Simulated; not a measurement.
## One structure, 3 elements: Al3V, NbAl3, TaAl3

Plane-wave DFT with scalar-relativistic PAW potentials, cutoff 420 eV, Γ-centred meshes chosen by cell and gap, Gaussian smearing with energies taken to zero width. Every cell was relaxed (cell and atoms) in a run of its own, within the symmetry of its start. Functional: PBE.

All members share space group I4/mmm and the same sites; only the element on one set of sites changes (V, Nb, Ta). Members needn't be the stable form of their composition. Energies over the elements, where given, are against the elements' standard states in the same functional (H₂, N₂, O₂ and halogens uncorrected, Hg as a solid). The first member:

Space group I4/mmm (No. 139). a = 3.768 Å, b = 3.768 Å, c = 8.310 Å, α = 90.00°, β = 90.00°, γ = 90.00°
```
atom site symmetry x y z
  Al    2b     4/mmm  0.5000  0.5000  0.0000
  Al    4d      -4m2  0.0000  0.5000  0.2500
   V    2a     4/mmm  0.0000  0.0000  0.0000
```

How do size, gap and binding change down the group?

| compound | V (Å³/atom) | a (Å) | c (Å) | energy over elements (eV/atom) |
| --- | --- | --- | --- | --- |
| Al3V | 14.75 | 3.768 | 8.310 | -0.283 |
| NbAl3 | 16.02 | 3.852 | 8.635 | -0.422 |
| TaAl3 | 15.94 | 3.859 | 8.565 | -0.314 |

Over the series the volume has no steady trend down the group (least for V); all are metallic on the mesh; binding against the elements is strongest for Nb. Ta is no larger than Nb here (15.94 against 16.02 Å³/atom), as one expects from the lanthanide contraction and relativistic shrinking of 6s.

Spin-orbit coupling is left out, which matters for the bands of heavy elements.

Run times: 7 timed runs behind this took 1.9 to 69 s of wall time each (median 5.4 s), on 1 to 2 threads of various Arm Neoverse and Intel Xeon processors (where recorded). Launch command of the longest: `dft run input.yaml --threads 1 --pin off --max-ram 2560MiB --backend cpu --events-out ev --progress --plain --runs-dir out`. Some hosts were shared, so the times are rough. The program was a development build.
